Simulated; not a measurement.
## CsCl: frozen-core PAW against all-electron methods

```
Cs Cl
1.0
     0.00000    3.51000    3.51000
     3.51000    0.00000    3.51000
     3.51000    3.51000    0.00000
Cs Cl
1 1
Direct
  0.00000 0.00000 0.00000
  0.50000 0.50000 0.50000
```

Atoms are numbered in the order listed.

The geometry is COD entry 9008620, unchecked; take it as a test cell.

Levels of theory: DFT, PBE, PAW with the program's default frozen-core files, fully relativistic files with spin-orbit coupling; DFT, PBE, all-electron LAPW, Dirac equation with spin-orbit coupling.

For PAW: a Γ-centred 8×8×8 k mesh, Fermi–Dirac smearing of 0.02 eV, cutoff 420 eV, no spin polarisation. LAPW targets a basis error of 0.25 meV/atom. The runs share mesh, smearing and spin set-up. Plane-wave (PAW) pressures include the program's estimate of the Pulay term.

Stress and pressure are positive in compression.

Levels count from the top of the valence band.

```tsv
quantity	PAW	LAPW
pressure (GPa)	0.31	0.31
band gap (eV)	4.833	4.833
highest filled level at W (eV)	-0.077	-0.077
lowest empty level at W (eV)	6.784	6.784
highest filled level at X (eV)	0.000	0.000
lowest empty level at X (eV)	5.448	5.448
```

Timing: of two timed runs behind this (inputs of 2 atoms), the shorter needed 12 s of wall time and the longer 32 s, on one thread (processor not recorded). The program was a development build.
